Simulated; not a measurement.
# InN: relativistic levels of theory

Aim: hold the cell of InN and change the physics step by step: no relativity; spin-orbit coupling on; point nuclei; inner shells corrected to Dirac's equation.

Program: an electronic-structure code. Level of theory: DFT, at the level named in each step. These are calculated values, not measurements.

## 1. The starting structure

The structure is cubic, space group F-43m (No. 216). The conventional cell has a = 5.005 Å, b = 5.005 Å, c = 5.005 Å, α = 90.00°, β = 90.00°, γ = 90.00°. Around In (site symmetry -43m) lie 4 N at 2.17 Å. N (site symmetry -43m) is surrounded by 4 In at 2.17 Å.

Coordinates:

```
In N
1.0
     0.00000    2.50270    2.50270
     2.50270    0.00000    2.50270
     2.50270    2.50270    0.00000
In N
1 1
Cartesian
  0.0000 0.0000 0.0000
  3.7540 3.7540 3.7540
```

Structure from a Materials Project entry, not relaxed further.

Atoms are numbered in the order of the input: In1, N2.

## 2. No relativity, LAPW

Input file input.yaml:

```yaml
crystal:
  lattice:
    - [0.0, 2.5026957437, 2.5026957437]
    - [2.5026957437, 0.0, 2.5026957437]
    - [2.5026957437, 2.5026957437, 0.0]
  atoms:
    - { symbol: In, position: [0.0, 0.0, 0.0] }
    - { symbol: "N", position: [0.75, 0.75, 0.75] }
kpoints:
  mp_grid: { grid: [14, 14, 14] }
  band_path:
    path:
      - [0.0, 0.0, 0.0]
      - [-0.5, -0.5, 0.0]
      - [-0.375, -0.375, 0.25]
      - [-0.375, 0.0, 0.375]
      - [0.0, 0.0, 0.0]
      - [0.0, 0.0, 0.5]
      - [-0.5, -0.25, 0.25]
      - [-0.5, -0.5, 0.0]
    npoints: 5
scf:
  occupations: { method: fermi_dirac, width: 0.05 }
hamiltonian:
  xc: lda
  pseudopotentials:
    kind: all_electron
    lapw: { basis_error: 0.001 }
    relativity: none
output:
  forces: true
  stress: true
  eigenvalues: true
```

The run is started by

```sh
$ dft run input.yaml --threads 1 --pin off --max-ram 2048MiB --backend cpu --events-out ev --progress --plain --runs-dir out
```

Output (excerpt; [...] marks lines left out):

```text
LAPW: plane waves up to 9.620 Å⁻¹, error target 1.0e-3 eV per atom; N in spheres of 0.941 Å, 7 of its electrons in bands, Dirac shells []; In in spheres of 1.227 Å, 31 of its electrons in bands, Dirac shells []
[...]
Pseudopotentials: kind: all_electron
Pseudopotential: In, LAPW, valence charge 31, Schrödinger's equation, point nucleus
Pseudopotential: N, LAPW, valence charge 7, Schrödinger's equation, point nucleus
Functional definition: SPW92
[...]
Crystal: 2 atoms, lattice volume = 31.351 Å³
Basis set: ecut = 352.58407568843126 eV, 459 PW (Γ), exchange–correlation at level 2
Bands: 23, of which v1, the nominal top of the filled ones, is band 19 counted from 1 (18 counted from 0)
Symmetry: 24 space group operations
Space group: F-43m (ITA 216), of the structure as read, at distance tolerance 3.2e-5 Å
k-points: 104 of 2744 (time reversal used)
[...]
SCF iter   1: F=—  HF=-157604.968331 eV  |F-HF|=—  |Δ(HF+E_count)|=         —  Δρ=1.16e-1  dr2=6.44e0  ethr=1.70e-2  ⟨swp⟩=2.0  Hψ=14368  notcnv=0
[...]
the basis was enlarged: its passes take 168.5 KiB over the memory plan, 1 of 1 planned eigensolver slots
[...]
SCF iter   7: F=-157602.546066 eV  HF=-157602.546066 eV  |F-HF|=6.34e-9  |Δ(HF+E_count)|=   1.11e-6  Δρ=3.36e-6  dr2=3.55e-9  ethr=7.90e-9  ⟨swp⟩=2.7  Hψ=6968  notcnv=0
[...]
NSCF: frozen V_eff on 36 k-points
SCF converged after 7 iterations
Free energy (F): -157602.546066 eV
[...]
E sigma→0 (E₀):  -157602.545972 eV
Entropy (-TS):   -0.000187 eV (-0.093 meV/atom)
Fermi energy:    12.104118 eV
[...]
--- Forces (eV/Å), atoms counted from 1 ---
  atom   1  In     0.00000000    -0.00000000     0.00000000
  atom   2  N     -0.00000000    -0.00000000     0.00000000
[...]
--- Stress (GPa, compression-positive) ---
       -3.334188       0.000000       0.000000
        0.000000      -3.334188       0.000000
        0.000000       0.000000      -3.334188
  P = ⅓ Tr σ = -3.3342 GPa (-33.342 kbar)
--- Band table (eV; the first three rows and the last of 104) ---
  k-point 0: bands = ["-420.9967", "-420.9967", "-420.9936", "-420.9936", "-420.9936", "-359.6418", "-92.5091", "-58.0569", "-58.0569", "-58.0569", "-2.2856", "-2.2856", "-2.2856", "-2.1864", "-1.9580", "-1.9580", "11.8828", "11.9638", "11.9638", "11.9638", "21.3003", "21.3003", "21.3003"]
[...]
```

Run time: 42 s. Hardware: 1 thread of Arm Neoverse V1, shared host; peak memory 0.4 GiB.

This run gives: pressure -3.33 GPa; no gap.

## 3. Spin-orbit coupling on, LAPW

input.yaml: that of step 2 with these lines changed.

```diff
@@ -25,6 +25,3 @@
   xc: lda
-  pseudopotentials:
-    kind: all_electron
-    lapw: { basis_error: 0.001 }
-    relativity: none
+  pseudopotentials: { kind: all_electron, lapw: { basis_error: 0.001 } }
 output:
@@ -33 +30,4 @@
   eigenvalues: true
+magnetization:
+  noncollinear: true
+  spin_orbit: true
```

The run is started by

```sh
$ dft run input.yaml --threads 1 --pin off --max-ram 2048MiB --backend cpu --events-out ev --progress --plain --runs-dir out
```

Output (excerpt; [...] marks lines left out):

```text
LAPW: plane waves up to 9.617 Å⁻¹, error target 1.0e-3 eV per atom; Dirac's equation on spinors; N in spheres of 0.941 Å, 7 of its electrons in bands; In in spheres of 1.226 Å, 31 of its electrons in bands
[...]
Pseudopotentials: kind: all_electron
Pseudopotential: In, LAPW, valence charge 31, Dirac's equation, gaussian nucleus
Pseudopotential: N, LAPW, valence charge 7, Dirac's equation, gaussian nucleus
Functional definition: SPW92
[...]
non-collinear run that drives no moment, with spin-orbit: no starting moment large enough to seed its density (crystal.atoms[].spin), no starting occupations that ask for one, no magnetisation constraint and no magnetic field, so the semilocal B_xc is pinned to zero
Crystal: 2 atoms, lattice volume = 31.351 Å³
Basis set: ecut = 352.36290165570205 eV, 459 PW (Γ), exchange–correlation at level 2
[...]
NSCF: frozen V_eff on 36 k-points
SCF converged after 7 iterations
Magnetization: |M| = 0.0000 μB,  M = (+0.0000, +0.0000, +0.0000) μB
Absolute magnetization: 0.0000 μB (∫|m|)
  site 0: m = (+0.0000, +0.0000, +0.0000) μB, |m| = 0.0000 μB  (R = 1.23 Å)
  site 1: m = (+0.0000, +0.0000, +0.0000) μB, |m| = 0.0000 μB  (R = 0.94 Å)
Free energy (F): -161428.517189 eV
[...]
E sigma→0 (E₀):  -161428.517096 eV
Entropy (-TS):   -0.000185 eV (-0.092 meV/atom)
Fermi energy:    11.900290 eV
[...]
--- Forces (eV/Å), atoms counted from 1 ---
  atom   1  In     0.00000000    -0.00000000     0.00000000
  atom   2  N     -0.00000000     0.00000000     0.00000000
[...]
--- Stress (GPa, compression-positive) ---
       -5.305061      -0.000000      -0.000000
       -0.000000      -5.305061       0.000000
       -0.000000       0.000000      -5.305061
  P = ⅓ Tr σ = -5.3051 GPa (-53.051 kbar)
--- Band table (eV; the first three rows and the last of 104) ---
[...]
```

Run time: 3.5 min. Hardware: 1 thread of Arm Neoverse V1, shared host; peak memory 0.7 GiB.

Read from it: pressure -5.31 GPa; no gap.

Levels at the path's labelled points, in eV from the Fermi level:

| point | band 35 | band 36 | band 37 | band 38 | band 39 | band 40 | band 41 |
| --- | --- | --- | --- | --- | --- | --- | --- |
| Γ | -0.14 | -0.14 | -0.14 | -0.14 | -0.14 | -0.14 | 8.51 |
| X | -2.49 | -2.49 | -2.37 | -2.37 | 2.69 | 2.69 | 5.59 |
| U | -3.60 | -3.47 | -1.98 | -1.97 | 4.07 | 4.08 | 5.84 |
| K | -3.60 | -3.47 | -1.98 | -1.97 | 4.07 | 4.08 | 5.84 |
| Γ | -0.14 | -0.14 | -0.14 | -0.14 | -0.14 | -0.14 | 8.51 |
| L | -1.02 | -1.02 | -0.97 | -0.97 | 2.82 | 2.82 | 6.25 |
| W | -3.28 | -3.09 | -3.00 | -2.94 | 5.00 | 5.04 | 6.15 |
| X | -2.49 | -2.49 | -2.37 | -2.37 | 2.69 | 2.69 | 5.59 |

## 4. Spin-orbit coupling on, PAW

input.yaml: that of step 3 with these lines changed.

```diff
@@ -25,3 +25,3 @@
   xc: lda
-  pseudopotentials: { kind: all_electron, lapw: { basis_error: 0.001 } }
+  pseudopotentials: { kind: paw_fr }
 output:
@@ -30,2 +30,3 @@
   eigenvalues: true
+  efg: { contact_densities: true }
 magnetization:
```

The run is started by

```sh
$ dft run input.yaml --threads 1 --pin off --max-ram 2048MiB --backend cpu --events-out ev --progress --plain --runs-dir out
```

Output (excerpt; [...] marks lines left out):

```text
[...]
Pseudopotentials: kind: paw_fr
Pseudopotential: In, paw_fr, valence charge 13, recommended cutoff 420 eV (normal)#standard-fr
Pseudopotential: N, paw_fr, valence charge 5, recommended cutoff 420 eV (normal)#standard-fr
Functional definition: SPW92
[...]
non-collinear run that drives no moment, with spin-orbit: no starting moment large enough to seed its density (crystal.atoms[].spin), no starting occupations that ask for one, no magnetisation constraint and no magnetic field, so the semilocal B_xc is pinned to zero
Crystal: 2 atoms, lattice volume = 31.351 Å³
Basis set: ecut = 420 eV, 609 PW (Γ)
Bands: 26, of which v1, the nominal top of the filled ones, is band 18 counted from 1 (17 counted from 0)
Symmetry: 24 space group operations + 24 with time reversal
Magnetic group: BNS 216.75 (UNI 1577), of the structure as read, at distance tolerance 3.2e-5 Å
[...]
  atom   2  N      0.00000000     0.00000000    -0.00000000
[...]
--- Stress (GPa, compression-positive) ---
       -5.334320      -0.000000      -0.000000
        0.000000      -5.334320       0.000000
        0.000000       0.000000      -5.334320
  P = ⅓ Tr σ = -5.3343 GPa (-53.343 kbar)
--- PAW observables at the nuclei: V_zz in 10²¹ V/m², potentials from the cell's mean, atoms counted from 1 ---
  atom   1  In V_zz =    -0.000000   η = 0.0000   by run symmetry: forbidden
            electrostatic potential = -7946.018442 V   contact ρ = 1131258.104234 e/Å³
  atom   2  N  V_zz =    -0.000000   η = 0.0000   by run symmetry: forbidden
            electrostatic potential = -518.166523 V   contact ρ = 1392.501830 e/Å³
--- Band table (eV; the first three rows and the last of 104) ---
  k-point 0: bands = ["-5.4074", "-5.4074", "-4.7352", "-4.7352", "-4.7352", "-4.7352", "-4.0306", "-4.0306", "-3.7579", "-3.7579", "-3.7579", "-3.7579", "8.5219", "8.5219", "8.9667", "8.9667", "8.9701", "8.9701", "8.9701", "8.9701", "17.6190", "17.6190", "18.4115", "18.4115", "18.4115", "18.4115"]
[...]
```

It took 26 s on 1 thread of Arm Neoverse V1, shared host; peak memory 0.55 GiB.

Result: pressure -5.33 GPa; no gap.

## 5. Point nuclei, LAPW

Input file input.yaml:

```yaml
crystal:
  lattice:
    - [0.0, 2.5026957437, 2.5026957437]
    - [2.5026957437, 0.0, 2.5026957437]
    - [2.5026957437, 2.5026957437, 0.0]
  atoms:
    - { symbol: In, position: [0.0, 0.0, 0.0] }
    - { symbol: "N", position: [0.75, 0.75, 0.75] }
kpoints:
  mp_grid: { grid: [14, 14, 14] }
scf:
  occupations: { method: fermi_dirac, width: 0.05 }
hamiltonian:
  xc: lda
  pseudopotentials:
    kind: all_electron
    lapw: { basis_error: 0.001 }
    nuclear_model: point
output:
  forces: true
  stress: true
  eigenvalues: true
```

The run is started by

```sh
$ dft run input.yaml --threads 1 --pin off --max-ram 2048MiB --backend cpu --events-out ev --progress --plain --runs-dir out
```

Output (excerpt; [...] marks lines left out):

```text
LAPW: plane waves up to 9.617 Å⁻¹, error target 1.0e-3 eV per atom; small_component_spin mean_spin; N in spheres of 0.941 Å, 7 of its electrons in bands, Dirac shells []; In in spheres of 1.226 Å, 31 of its electrons in bands, Dirac shells []
[...]
Pseudopotentials: kind: all_electron
Pseudopotential: In, LAPW, valence charge 31, Koelling and Harmon's equation, point nucleus
Pseudopotential: N, LAPW, valence charge 7, Koelling and Harmon's equation, point nucleus
Functional definition: SPW92
[...]
Crystal: 2 atoms, lattice volume = 31.351 Å³
Basis set: ecut = 352.3602062170102 eV, 459 PW (Γ), exchange–correlation at level 2
Bands: 23, of which v1, the nominal top of the filled ones, is band 19 counted from 1 (18 counted from 0)
Symmetry: 24 space group operations
Space group: F-43m (ITA 216), of the structure as read, at distance tolerance 3.2e-5 Å
[...]
SCF converged after 7 iterations
Free energy (F): -161389.341298 eV
[...]
E sigma→0 (E₀):  -161389.341205 eV
Entropy (-TS):   -0.000185 eV (-0.092 meV/atom)
Fermi energy:    11.902934 eV
[...]
--- Forces (eV/Å), atoms counted from 1 ---
  atom   1  In     0.00000000    -0.00000000    -0.00000000
  atom   2  N     -0.00000000     0.00000000     0.00000000
[...]
--- Stress (GPa, compression-positive) ---
       -5.208140       0.000000      -0.000000
        0.000000      -5.208140       0.000000
       -0.000000       0.000000      -5.208140
  P = ⅓ Tr σ = -5.2081 GPa (-52.081 kbar)
--- Band table (eV; the first three rows and the last of 104) ---
  k-point 0: bands = ["-414.8965", "-414.8965", "-414.8934", "-414.8934", "-414.8934", "-360.3642", "-101.7712", "-60.3799", "-60.3799", "-60.3799", "-2.6087", "-1.5691", "-1.5691", "-1.5691", "-1.1938", "-1.1938", "11.3179", "11.7665", "11.7665", "11.7665", "20.9560", "20.9560", "20.9560"]
[...]
```

Wall time 39 s (1 thread of Arm Neoverse V1, shared host); peak memory 0.4 GiB.

In short: pressure -5.21 GPa; no gap.

## 6. Point nuclei, crystal datasets

input.yaml: that of step 5 with these lines changed.

```diff
@@ -14,6 +14,3 @@
   xc: lda
-  pseudopotentials:
-    kind: all_electron
-    lapw: { basis_error: 0.001 }
-    nuclear_model: point
+  pseudopotentials: { kind: all_electron, datasets: crystal, nuclear_model: point }
 output:
@@ -22 +19,2 @@
   eigenvalues: true
+  efg: { contact_densities: true }
```

The run is started by

```sh
$ dft run input.yaml --threads 1 --pin off --max-ram 2048MiB --backend cpu --events-out ev --progress --plain --runs-dir out
```

Output (excerpt; [...] marks lines left out):

```text
[...]
In: output.efg is read without spin–orbit coupling, which moves field gradients at and beside such atoms by some per cent and up to a factor of two; PAW files take it under magnetization.noncollinear and magnetization.spin_orbit
[...]
Pseudopotentials: kind: all_electron
Pseudopotential: In, paw, valence charge 21, recommended cutoff 360 eV (normal), Koelling and Harmon's equation, point nucleus
Pseudopotential: N, paw, valence charge 5, recommended cutoff 360 eV (normal), Koelling and Harmon's equation, point nucleus
Functional definition: SPW92
[...]
Crystal: 2 atoms, lattice volume = 31.351 Å³
Basis set: ecut = 360 eV, 531 PW (Γ)
Bands: 13, of which v1, the nominal top of the filled ones, is band 9 counted from 1 (8 counted from 0)
Symmetry: 24 space group operations
Space group: F-43m (ITA 216), of the structure as read, at distance tolerance 3.2e-5 Å
[...]
  atom   1  In    -0.00000000    -0.00000000     0.00000000
  atom   2  N     -0.00000000     0.00000000     0.00000000
[...]
--- Stress (GPa, compression-positive) ---
       -5.208961      -0.000000      -0.000000
        0.000000      -5.208961       0.000000
       -0.000000       0.000000      -5.208961
  P = ⅓ Tr σ = -5.2090 GPa (-52.090 kbar)
  It holds what live shells' own plane waves past their cutoff add
--- PAW observables at the nuclei: V_zz in 10²¹ V/m², potentials from the cell's mean, atoms counted from 1 ---
  atom   1  In V_zz =    +0.000000   η = 0.0000   by run symmetry: forbidden
            electrostatic potential = -7936.523660 V   contact ρ = 1193646.913969 e/Å³
  atom   2  N  V_zz =    -0.000000   η = 0.0000   by run symmetry: forbidden
            electrostatic potential = -516.139787 V   contact ρ = 1394.393800 e/Å³
--- Band table (eV; the first three rows and the last of 104) ---
  k-point 0: bands = ["-2.6086", "-1.5690", "-1.5690", "-1.5690", "-1.1938", "-1.1938", "11.3180", "11.7665", "11.7665", "11.7665", "20.9560"]
[...]
```

Run time: 15 s. Hardware: 1 thread of Arm Neoverse V1, shared host; peak memory 0.59 GiB.

Result: pressure -5.21 GPa; no gap.

## 7. Inner shells corrected to Dirac's equation, LAPW

input.yaml: that of step 6 with these lines changed.

```diff
@@ -14,3 +14,6 @@
   xc: lda
-  pseudopotentials: { kind: all_electron, datasets: crystal, nuclear_model: point }
+  pseudopotentials:
+    kind: all_electron
+    lapw: { basis_error: 0.001 }
+    dirac_shells: { In: ["3p", "3d"] }
 output:
@@ -19,2 +22 @@
   eigenvalues: true
-  efg: { contact_densities: true }
```

The run is started by

```sh
$ dft run input.yaml --threads 1 --pin off --max-ram 2048MiB --backend cpu --events-out ev --progress --plain --runs-dir out
```

Output (excerpt; [...] marks lines left out):

```text
LAPW: plane waves up to 9.617 Å⁻¹, error target 1.0e-3 eV per atom; small_component_spin mean_spin; N in spheres of 0.941 Å, 7 of its electrons in bands, Dirac shells []; In in spheres of 1.226 Å, 31 of its electrons in bands, Dirac shells [2p, 3p, 3d]
[...]
Pseudopotentials: kind: all_electron
Pseudopotential: In, LAPW, valence charge 31, Koelling and Harmon's equation with Dirac's for 2p 3p 3d, gaussian nucleus
Pseudopotential: N, LAPW, valence charge 7, Koelling and Harmon's equation, gaussian nucleus
Functional definition: SPW92
[...]
Crystal: 2 atoms, lattice volume = 31.351 Å³
Basis set: ecut = 352.36237084267873 eV, 459 PW (Γ), exchange–correlation at level 2
Bands: 23, of which v1, the nominal top of the filled ones, is band 19 counted from 1 (18 counted from 0)
Symmetry: 24 space group operations
[...]
SCF converged after 7 iterations
Free energy (F): -161427.239521 eV
[...]
E sigma→0 (E₀):  -161427.239429 eV
Entropy (-TS):   -0.000185 eV (-0.092 meV/atom)
Fermi energy:    11.904106 eV
[...]
--- Forces (eV/Å), atoms counted from 1 ---
  atom   1  In     0.00000000    -0.00000000    -0.00000000
  atom   2  N     -0.00000000     0.00000000    -0.00000000
[...]
--- Stress (GPa, compression-positive) ---
       -5.197226      -0.000000       0.000000
       -0.000000      -5.197226       0.000000
        0.000000       0.000000      -5.197226
  P = ⅓ Tr σ = -5.1972 GPa (-51.972 kbar)
--- Band table (eV; the first three rows and the last of 104) ---
  k-point 0: bands = ["-414.8080", "-414.8080", "-414.8049", "-414.8049", "-414.8049", "-360.3625", "-101.7548", "-60.3700", "-60.3700", "-60.3700", "-2.6075", "-1.5690", "-1.5690", "-1.5690", "-1.1937", "-1.1937", "11.3193", "11.7677", "11.7677", "11.7677", "20.9577", "20.9577", "20.9577"]
[...]
```

It took 38 s on 1 thread of Arm Neoverse V1, shared host; peak memory 0.41 GiB.

Read from it: pressure -5.20 GPa; no gap.

## 8. Comparison

| run | pressure (GPa) | SCF cycles |
| --- | --- | --- |
| no relativity, LAPW | -3.33 | 7 |
| spin-orbit coupling on, LAPW | -5.31 | 7 |
| spin-orbit coupling on, PAW | -5.33 | 7 |
| point nuclei, LAPW | -5.21 | 7 |
| point nuclei, crystal datasets | -5.21 | 8 |
| inner shells corrected to Dirac's equation, LAPW | -5.20 | 7 |

## 9. Outcome

| quantity | value |
| --- | --- |
| pressure, no relativity, LAPW | -3.33 GPa |
| pressure, spin-orbit coupling on, LAPW | -5.31 GPa |
| pressure, point nuclei, LAPW | -5.21 GPa |
| pressure, inner shells corrected to Dirac's equation, LAPW | -5.20 GPa |

In words: Going from no relativity to the scalar-relativistic run with point nuclei moves the pressure by -1.87 GPa; the heaviest element has Z = 49. From that run, spin-orbit coupling moves the pressure by -0.10 GPa. With spin-orbit coupling, PAW lies -0.03 GPa from LAPW in pressure.
